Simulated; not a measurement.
What hybrid functionals make of ThB2Pd2C

```yaml
crystal:
  lattice:
    - [-1.92387, 1.92387, 5.39168]
    - [1.92387, -1.92387, 5.39168]
    - [1.92387, 1.92387, -5.39168]
  atoms:
    - { symbol: B, position: [0.13803, 0.13803, 0.00000] }
    - { symbol: B, position: [0.86197, 0.86197, 0.00000] }
    - { symbol: C, position: [0.00000, 0.00000, 0.00000] }
    - { symbol: Pd, position: [0.75000, 0.25000, 0.50000] }
    - { symbol: Pd, position: [0.25000, 0.75000, 0.50000] }
    - { symbol: Th, position: [0.50000, 0.50000, 0.00000] }
```

All runs: unnamed code, plane waves and PAW, scalar-relativistic (no spin–orbit coupling), 6×6×6 k-mesh, Gaussian smearing of 0.05 eV, no spin polarisation. Semilocal reference PBE: gap zero (metallic on this mesh), pressure -0.2 GPa. The hybrids carry no U.

(1) What gap and pressure does wPBEh give at this geometry?

(2) And the other functionals?

Results:

(1) Gap zero (metallic on this mesh), pressure -1.7 GPa.

(2) 
```csv
functional,gap,pressure (GPa),stress xx / yy / zz (GPa),cutoff (eV),core-seconds
CAM-B3LYP,zero (metallic on this mesh),-0.6,1.8 / 1.8 / -5.4,420,590
wPBEh,zero (metallic on this mesh),-1.7,-0.7 / -0.7 / -3.9,420,260
```

On shared hosts the hybrid runs at the reference's cutoff took roughly 30 to 68 times the core time of the semilocal one on the same mesh, with some more bands. Of 4 runs of this kind 2 are left out: 2 are in doubt (a state that may not be the lowest, a dispersion term untested past Rn, a pressure over 10 GPa or a known fault).

Caveats: at least one run has a pressure over 8 GPa or diagonal stresses over 5 GPa apart; core times come from shared hosts and scatter; exact exchange suits metals badly: it thins the states at the Fermi level; filled bands differ between k-points; gaps are read on a coarse mesh; its cell was relaxed in this study with PBE, without a dispersion term; stress loosely converged; the mesh of this hybrid run is coarse for a metal; the structure was taken from the Materials Project database, whose cells are computed, and wasn't matched to a measured crystal.

Hardware for the timed runs behind this: 8 threads of Arm Neoverse V1. The machines were shared with other jobs. The program was a development build.
